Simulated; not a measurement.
# MnS (P6_3mc): relaxation of cell and atoms with LDA

Aim: the relaxation of cell and atoms of MnS with LDA.

All numbers are computed with an electronic-structure code; they aren't measurements. Logs are shortened: lines on timing, memory, paths and dates and some standing lists are left out, and cuts for length are marked.

## 1. The crystal as given

Symmetry: P6_3mc, No. 186, hexagonal system. Conventional cell: a = 3.954 Å, b = 3.954 Å, c = 6.343 Å, α = 90.00°, β = 90.00°, γ = 120.00°. Around Mn (site symmetry 3m) lie 4 S at 2.36 to 2.42 Å. S (site symmetry 3m) is surrounded by 4 Mn at 2.36 to 2.42 Å.

The cell is a database's computed one.

## 2. Relaxation of cell and atoms, LDA, collinear spin, ferromagnetic start

input.yaml reads:

```yaml
crystal:
  lattice:
    - [3.9535769233, 0.0, 0.0]
    - [-1.9767884617, 3.4238980514, 0.0]
    - [0.0, 0.0, 6.34252886]
  atoms:
    - { symbol: Mn, position: [0.6666666667, 0.3333333333, 0.49884467], spin: 4.0 }
    - { symbol: Mn, position: [0.3333333333, 0.6666666667, 0.99884467], spin: 4.0 }
    - { symbol: S, position: [0.3333333333, 0.6666666667, 0.6261543] }
    - { symbol: S, position: [0.6666666667, 0.3333333333, 0.1261543] }
hamiltonian:
  xc: lda
  pseudopotentials: { kind: paw }
magnetization:
  spin_polarized: true
kpoints:
  mp_grid: { grid: [8, 8, 4] }
scf:
  occupations: { method: fermi_dirac, width: 0.05 }
output:
  forces: true
  stress: true
relax:
  f_tol: 0.01
  max_steps: 40
  cell: { stress_tol: 0.05 }
```

Potentials or basis: built-in PAW.

On the command line:

```bash
dft run input.yaml --threads 2 --pin off --max-ram 5632MiB --backend cpu --events-out ev --progress --plain --runs-dir out
```

What it wrote:

```text
Warning: RAYON_NUM_THREADS=2 ignored (pool sized by the plan → 2); use --threads N
Engine: dft, x86_64-unknown-linux-gnu
Pseudopotentials: kind: paw
Pseudopotential: Mn, paw, valence charge 15, recommended cutoff 420 eV (normal), Mn.paw
Pseudopotential: S, paw, valence charge 6, recommended cutoff 420 eV (normal), S.paw
Functional definition: SPW92
  exchange = slater_x
  correlation = pw_c
Crystal: 4 atoms, lattice volume = 85.857 Å³
Basis set: ecut = 420 eV, 1725 PW (Γ)
Bands: 30, of which v1, the nominal top of the filled ones, is band 21 counted from 1 (20 counted from 0)
Symmetry: 12 space group operations
Space group: P63mc (ITA 186), of the structure as read, at distance tolerance 4.4e-5 Å
Magnetic group: BNS 186.203 (UNI 1433), of the structure as read, at distance tolerance 4.4e-5 Å
k-points: 30 of 256 (time reversal used)
Non-local potential: Mn, projectors of the file, l = 0: 3, l = 1: 2, l = 2: 3, l = 3: 1
Non-local potential: S, projectors of the file, l = 0: 2, l = 1: 2, l = 2: 2
PAW form: soft (Blöchl's): semilocal exchange-correlation on the pseudo side does not see the compensation charge
PAW frozen core: Mn, regenerated for the run's functional, and the local potential with it (the file was generated under x = pbe(κ = 0.804, μ = 0.2195149727645171), c = pbe(β = 0.06672455060314922))
PAW frozen core: S, regenerated for the run's functional, and the local potential with it (the file was generated under x = pbe(κ = 0.804, μ = 0.2195149727645171), c = pbe(β = 0.06672455060314922))
PAW one-centre angular grid: Mn, 590 points (default); XC on 64 Gauss nodes
PAW one-centre angular grid: S, 110 points (default); XC on 64 Gauss nodes
Initial density: superposition of atomic densities (chi_scale 0.1, normalization cell, long waves kept (reshape's long-wave potential 0.00 eV rms))
Starting moments: Σ|m| = 8 μB on 2 of 4 sites
Initial wavefunctions: pseudopotential atomic-orbital guess
Functional: x = slater, c = lda
SCF iter   1: F=—  HF=-9421.349036 eV  |F-HF|=—  |Δ(HF+E_count)|=         —  Δρ=6.57e-2 (↑6.57e-2 ↓1.83e-2)  dr2=4.85e0  dr2_m=7.25e-1  M=9.038 μB ∫|m|=9.038 μB  β_m=0.30  ethr=3.10e-3  ⟨swp⟩=5.8  Hψ=7165  notcnv=0
Mixer restart at iter 1: flushing history
preconditioner: auto → Kerker (q_TF=auto, 2.422 Å⁻¹)  [metal: Δε(μ)=0.005 eV  Ē_g=7.366 eV  σ=0.050 eV  W_gap=0.03  n_scr=22 (ndim 8)  ℏωp=20.4 eV  f_vac=0.002  D(μ)=4.79/eV (n_scr^D=36)]
spin=Collinear: Kerker preconditioning applied to the charge; magnetization (m = ρ↑ − ρ↓) channel mixes plain (no charge-response kernel on spin).
SCF iter   2: F=—  HF=-9421.723651 eV  |F-HF|=—  |Δ(HF+E_count)|=   3.75e-1  Δρ=3.30e-2 (↑3.30e-2 ↓1.36e-2)  dr2=1.39e0  dr2_m=2.56e-1  M=9.131 μB ∫|m|=9.131 μB  β_m=0.44  ethr=3.10e-3  ⟨swp⟩=3.0  Hψ=3797  notcnv=0  defer=69
SCF iter   3: F=—  HF=-9422.041894 eV  |F-HF|=—  |Δ(HF+E_count)|=   3.18e-1  Δρ=1.14e-2 (↑1.14e-2 ↓8.25e-3)  dr2=2.78e-1  dr2_m=4.05e-2  M=9.321 μB ∫|m|=9.321 μB  β_m=0.65  ethr=3.10e-3  ⟨swp⟩=2.1  Hψ=2631  notcnv=0  defer=72
SCF iter   4: F=—  HF=-9422.006387 eV  |F-HF|=—  |Δ(HF+E_count)|=         —  Δρ=4.99e-3 (↑3.59e-3 ↓4.99e-3)  dr2=5.48e-2  dr2_m=1.54e-3  M=9.606 μB ∫|m|=9.606 μB  β_m=0.65  ethr=6.62e-4  ⟨swp⟩=2.6  Hψ=3289  notcnv=0  defer=74
Mixer restart at iter 4: flushing history
SCF iter   5: F=—  HF=-9422.029594 eV  |F-HF|=—  |Δ(HF+E_count)|=   2.32e-2  Δρ=2.43e-3 (↑2.43e-3 ↓2.42e-3)  dr2=1.02e-2  dr2_m=3.36e-3  M=9.633 μB ∫|m|=9.633 μB  β_m=0.78  ethr=1.30e-4  ⟨swp⟩=2.5  Hψ=3143  notcnv=0  defer=80
SCF iter   6: F=—  HF=-9422.031437 eV  |F-HF|=—  |Δ(HF+E_count)|=   1.84e-3  Δρ=1.24e-3 (↑1.24e-3 ↓1.11e-3)  dr2=4.70e-3  dr2_m=3.07e-5  M=9.622 μB ∫|m|=9.622 μB  β_m=0.80  ethr=2.42e-5  ⟨swp⟩=2.8  Hψ=3248  notcnv=0  defer=80
SCF iter   7: F=—  HF=-9422.031931 eV  |F-HF|=—  |Δ(HF+E_count)|=   4.94e-4  Δρ=5.61e-4 (↑3.49e-4 ↓5.61e-4)  dr2=8.06e-4  dr2_m=2.22e-5  M=9.621 μB ∫|m|=9.621 μB  β_m=0.90  ethr=1.12e-5  ⟨swp⟩=2.5  Hψ=3174  notcnv=0  defer=80
SCF iter   8: F=—  HF=-9422.032259 eV  |F-HF|=—  |Δ(HF+E_count)|=   3.27e-4  Δρ=3.93e-4 (↑3.93e-4 ↓1.58e-4)  dr2=1.81e-4  dr2_m=1.94e-5  M=9.612 μB ∫|m|=9.612 μB  β_m=0.95  ethr=1.92e-6  ⟨swp⟩=2.1  Hψ=2850  notcnv=0  defer=80
SCF iter   9: F=—  HF=-9422.032268 eV  |F-HF|=—  |Δ(HF+E_count)|=   9.39e-6  Δρ=1.01e-4 (↑1.01e-4 ↓9.05e-5)  dr2=3.14e-5  dr2_m=2.49e-7  M=9.613 μB ∫|m|=9.613 μB  β_m=0.93  ethr=4.31e-7  ⟨swp⟩=1.8  Hψ=2380  notcnv=0  defer=80
SCF iter  10: F=—  HF=-9422.032270 eV  |F-HF|=—  |Δ(HF+E_count)|=   2.52e-6  Δρ=3.11e-5 (↑2.35e-5 ↓3.11e-5)  dr2=1.85e-6  dr2_m=3.84e-7  M=9.613 μB ∫|m|=9.613 μB  β_m=0.96  ethr=7.48e-8  ⟨swp⟩=2.3  Hψ=2730  notcnv=0  defer=80
SCF iter  11: F=—  HF=-9422.032271 eV  |F-HF|=—  |Δ(HF+E_count)|=   4.70e-7  Δρ=9.92e-6 (↑9.92e-6 ↓2.92e-6)  dr2=7.99e-8  dr2_m=2.26e-8  M=9.613 μB ∫|m|=9.613 μB  β_m=0.98  ethr=4.40e-9  ⟨swp⟩=2.0  Hψ=2510  notcnv=0  defer=80
[... 178 lines left out ...]
SCF iter   8: F=—  HF=-9422.938089 eV  |F-HF|=—  |Δ(HF+E_count)|=   5.66e-9  Δρ=1.01e-5 (↑1.01e-5 ↓7.02e-6)  dr2=6.40e-9  dr2_m=3.86e-8  M=-0.204 μB ∫|m|=0.231 μB  β_m=0.95  ethr=7.03e-12  ⟨swp⟩=2.7  Hψ=3290  notcnv=0
SCF iter   9: F=—  HF=-9422.938089 eV  |F-HF|=—  |Δ(HF+E_count)|=   4.46e-9  Δρ=5.38e-6 (↑5.38e-6 ↓4.84e-6)  dr2=2.55e-10  dr2_m=1.38e-8  M=-0.204 μB ∫|m|=0.232 μB  β_m=0.97  ethr=7.03e-12  ⟨swp⟩=2.4  Hψ=3048  notcnv=0
SCF iter  10: F=—  HF=-9422.938089 eV  |F-HF|=—  |Δ(HF+E_count)|=  5.48e-10  Δρ=2.77e-7 (↑1.42e-7 ↓2.77e-7)  dr2=7.05e-11  dr2_m=8.10e-12  M=-0.204 μB ∫|m|=0.232 μB  β_m=0.99  ethr=1.00e-12  ⟨swp⟩=2.9  Hψ=3498  notcnv=0
SCF iter  11: F=—  HF=-9422.938089 eV  |F-HF|=—  |Δ(HF+E_count)|=  5.46e-12  Δρ=1.87e-7 (↑9.98e-8 ↓1.87e-7)  dr2=7.74e-12  dr2_m=1.02e-11  M=-0.204 μB ∫|m|=0.232 μB  β_m=0.99  ethr=1.00e-12  ⟨swp⟩=1.0  Hψ=1800  notcnv=0
SCF iter  12: F=-9422.938089 eV  HF=-9422.938089 eV  |F-HF|=1.46e-11  |Δ(HF+E_count)|=  9.09e-12  Δρ=8.18e-8 (↑8.18e-8 ↓6.55e-8)  dr2=1.22e-11  dr2_m=3.94e-14  M=-0.204 μB ∫|m|=0.232 μB  ethr=1.00e-12  ⟨swp⟩=2.5  Hψ=5219  notcnv=0
the starting moments were not kept: the SCF closed with an absolute magnetisation of 2.3e-1 μB, where they sum to 8 μB in size (2 sites). That is at most 0.1 of that sum.
SCF 10 converged in 12 iterations: F = -9422.938089 eV  dr2 = 1.22e-11
relax step  10: F+E_penalty+E_count = -9422.93808910 eV  Δ(F+E_penalty+E_count) = +2.722e-3 eV  max|allowed force component| = 1.306e-3 eV/Å  Δτ_max = 0.0000 Å  P = -0.002 GPa  Ω = 57.954 Å³  stress off target by 8.00e-3 GPa  SCF on the basis re-selected at this cell (its energy is not comparable with the rows above)  (12 SCF iters)
basis re-selected at this cell: Δ(F+E_penalty+E_count) = +2.722e-3 eV, ΔP = -0.007 GPa vs the last step (what re-selecting the basis moved, of the pressure what is left beyond the Pulay correction that the steps carried, after the strain that the cell walked since its last selection, with what the two solves' SCF thresholds leave and, on support functions, any second-order correction that the steps lacked; it is no measure of the basis error at this ecutwfc). The dense FFT grid was sized anew with the basis: this SCF ran on 24×24×40 points, the steps before it on 27×27×45, so part of this shift can come from that change (see relax.cell in the input reference). This SCF's stress stands 8.00e-3 GPa from its target on what of the cell is left free (relax.cell.stress_tol is 5.00e-2 GPa) and its largest allowed force component is 1.31e-3 eV/Å (relax.f_tol is 1.00e-2 eV/Å): within both
an SCF from antiferromagnetic starting moments (4.00, -4.00, 0.00, 0.00 Bohr magnetons, atom by atom) was not made, so that it is not known whether that order lies lower: the deck asks for what bars it, or types moments that do (magnetization.spin_polarized, in the input reference, names some of the keys), or the run goes by scf.lower_state_search: light, the default, which as a rule tries one only behind a close that has lost an order of both signs, or on which an open d or half-filled 4f shell of a PAW file has lost a moment that was set nearer to Hund's than to what is left; or, under a Hubbard U, one that names an f shell that the input leaves bare beside given moments, or a larger moment for a shell of low spin that is given one. standard, with a start from the atoms, tries one behind each close (in a relaxation, ahead of its steps or at their end). To set out from that order, type those moments (crystal.atoms[].spin; where shells were raised to Hund's moment, beside crystal.symmetry.detect: false) under scf.lower_state_search: light. The bands of the close that named these starting moments, or of the one ahead of a search that led to it (under cold or Methfessel-Paxton smearing those of the Gaussian ahead of it) read a cost of +0.30 meV for the turn to them, carried on from a small turn (+0.30 by the pairs of d shells alone)
SCF converged after 12 iterations
Magnetization: -0.2044 μB (20.8978 up, 21.1022 down)
Absolute magnetization: 0.2320 μB (∫|ρ↑−ρ↓|, with the PAW one-centre terms)
Spin contamination: 0.0008 ħ² per cell (⟨S²⟩ above its minimum at these occupations)
Per-site moments (μB) at R_I (Å): [(-0.09567484227507211, 0.8685170282298653), (-0.09567484227507225, 0.8685170282298651), (0.004411008973856858, 0.8685170282298653), (0.004411008973856978, 0.8685170282298651)]
Free energy (F): -9422.938089 eV
Harris-Foulkes:  -9422.938089 eV  (|F-HF|=1.46e-11)
Internal energy: -9422.903422 eV  (E = F + TS)
E sigma→0 (E₀):  -9422.920755 eV
Entropy (-TS):   -0.034668 eV (-8.667 meV/atom)
Fermi energy:    12.075395 eV
--- Per-component energies (eV) ---
  E_band       = -498.527020
  E_kinetic    = 847.494346
  E_local      = -4816.987306  (includes V_loc(G=0)·N_el)
  E_nonlocal   = 549.097214
  E_hartree    = 2003.842581
  E_xc         = -424.720710
  E_vxc        = -474.473487  (∫ρ·V_xc dr)
  E_paw        = -3623.730980  (= ΣΔE_a)
  E_vpaw       = -611.342638  (= ΣTr[D̂ρ^β])
  E_aug_tail   = -0.000018  (compensation charges beyond the density's cutoff)
  E_ewald      = -3958.972848
  E_core_change = 1.074301  (= ΣΔE_core)
  E_smearing   = -0.034668  (= −TS)
  E_closure    = 0.000000  (closes the sum)
  Σ components = -9422.938089   (vs F -9422.938089, Δ=0.00e0)
--- Forces (eV/Å), atoms counted from 1 ---
  atom   1  Mn     0.00000000     0.00000000     0.00130188
  atom   2  Mn     0.00000000    -0.00000000     0.00130188
  atom   3  S     -0.00000000    -0.00000000    -0.00130938
  atom   4  S      0.00000000     0.00000000    -0.00130938
  max |Σ_I F_I| component: 1.50e-5 eV/Å
--- Stress (GPa, compression-positive) ---
       -0.007036       0.000000      -0.000000
        0.000000      -0.007036      -0.000000
       -0.000000      -0.000000       0.008003
  P = ⅓ Tr σ = -0.0020 GPa (-0.020 kbar)
--- Relaxed structure (9 steps of the walk, 9 accepted, 1 SCFs on fresh bases) ---
  F+E_penalty+E_count = -9422.93808910 eV   max|allowed force component| = 1.306e-3 eV/Å   (the final SCF, on the basis selected at the relaxed cell)
  cell:  # Å, volume = 57.9539 Å³
    - [3.3736335584020942, 2.463298086944201e-11, -1.1849021654637666e-16]
    - [-1.68681677922238, 2.92165236462359, 5.584348336040343e-17]
    - [-1.9008802222694135e-16, -6.301269448190321e-18, 5.879717195341434]
  atoms:
    - { symbol: Mn, position: [0.6666666666666667, 0.3333333333333333, 0.49450560255560294] }
    - { symbol: Mn, position: [0.33333333333333337, 0.6666666666666666, 0.994505602555603] }
    - { symbol: S, position: [0.3333333333333334, 0.6666666666666666, 0.6304933674443967] }
    - { symbol: S, position: [0.6666666666666667, 0.3333333333333333, 0.13049336744439674] }
```

Run time: 59 s. Hardware: 2 threads of Intel Xeon Platinum 8488C (Sapphire Rapids), shared host; peak memory 0.54 GiB.

What came out:

```
Free energy                            : -9422.9381 eV
Relaxed volume                         : 14.49 Å³/atom
Relaxed cell                           : a = 3.374 Å, b = 3.374 Å, c = 5.880 Å, α = 90.00°, β = 90.00°, γ = 120.00°
Space group after relaxing (to 0.05 Å) : P6_3mc (No. 186)
Energy gained by relaxing              : 226.5 meV/atom
Ionic steps                            : 10
Pressure after relaxing                : 0.0 GPa
Net moment                             : -0.20 μB per cell
Absolute moment                        : 0.23 μB per cell
Site moments                           : Mn -0.10; S +0.00 μB
```

Step by step:
```
step  energy change (eV)  largest force (eV/Å)  volume (Å³)
   1              0.0000                0.2476        85.86
   2             -0.0854                0.1473        82.26
   3             -0.1831                0.1533        74.55
   4             -0.6063                0.4396        64.31
   5             -0.8292                0.0312        55.36
   6             -0.9004                0.2288        58.63
   7             -0.9074                0.0516        58.15
   8             -0.9085                0.0003        57.93
   9             -0.9085                0.0015        57.95
  10             -0.9058                0.0013        57.95
```

Final structure:
```yaml
crystal:
  lattice:
    - [3.37363, 0.00000, 0.00000]
    - [-1.68682, 2.92165, 0.00000]
    - [0.00000, 0.00000, 5.87972]
  atoms:
    - { symbol: Mn, position: [0.66667, 0.33333, 0.49451] }
    - { symbol: Mn, position: [0.33333, 0.66667, 0.99451] }
    - { symbol: S, position: [0.33333, 0.66667, 0.63049] }
    - { symbol: S, position: [0.66667, 0.33333, 0.13049] }
```

Caveat: the volume moved by over 15 %; the plane-wave basis is chosen anew once the cell has moved, so the energies of steps on either side of that aren't comparable; the moment fell far below its start of 4 μB, so a state of higher moment may lie lower in energy; the PAW data sets come from PBE, with cores solved anew for the run's functional, which leaves a small shift of forces and pressure; the starting moments weren't kept.
